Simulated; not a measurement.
**All-electron card of HgF**

```
Hg F
1.0
    -1.82948    1.82948    5.52275
     1.82948   -1.82948    5.52275
     1.82948    1.82948   -5.52275
Hg F
2 2
Direct
  0.88452 0.88452 0.00000
  0.11548 0.11548 0.00000
  0.68815 0.68815 0.00000
  0.31185 0.31185 0.00000
```

Atoms are numbered in the order listed.

The conventional cell has a = 3.659 Å, b = 3.659 Å, c = 11.045 Å, α = 90.00°, β = 90.00°, γ = 90.00°. Hg (atom 1) is surrounded by 1 F at 2.17 Å. F (atom 3) is surrounded by 1 Hg at 2.17 Å.

The cell is the one relaxed in the Materials Project (mp-706), not relaxed further here; entries there can be hypothetical.

Spin–orbit coupling is left out, though it moves levels of the heavy atoms by tenths of an eV or more.

Methods: DFT, PBE, all-electron LAPW, scalar-relativistic; DFT, PBE, PAW with the program's default frozen-core files, scalar-relativistic; DFT, PBE, all-electron PAW with datasets made for the crystal, scalar-relativistic.

For LAPW: a Γ-centred 12×12×12 k mesh, Fermi–Dirac smearing of 0.02 eV, basis error target 1 meV/atom, no spin polarisation. PAW takes a cutoff of 420 eV at this cell. The crystal-made all-electron datasets (AE datasets) take a cutoff of 380 eV at this cell. The runs share mesh, smearing and spin set-up. Values come from LAPW unless marked.

No spin–orbit coupling: at heavy atoms the gradients can be off by tens of per cent for that reason.

| Item | Value |
| --- | --- |
| Pressure at this cell | 2.91 GPa |
| Band gap | 1.44 eV |
| Stress xx, yy, zz (compression positive) | 3.15, 3.15, 2.42 GPa |
| Largest force | 0.045 eV/Å on Hg1 |
| Smallest direct gap on the path | 2.45 eV |
| Löwdin charges (with 0.30 e of the cell spilling out of the atomic basis, so their sizes and signs hang on that basis) | Hg1 0.85, F3 -0.70 e |
| Bader charges (from the PAW run) | Hg1 +0.68, F3 -0.68 e |
| Field gradients Vzz (crystal-made datasets) | Hg1 -36.2 (η = 0.00), F3 7.76 (η = 0.00) in 10²¹ V/m² |
| Volume per atom | 18.48 Å³ |

Cost: 3 timed runs behind this (inputs of 4 atoms) needed 81 s to 5.9 min of wall time each, on one thread (processor not recorded). Launch command: `dft run input.yaml --threads 1 --pin off --max-ram 4096MiB --backend cpu --events-out ev --progress --plain --runs-dir out`. The program was a development build.
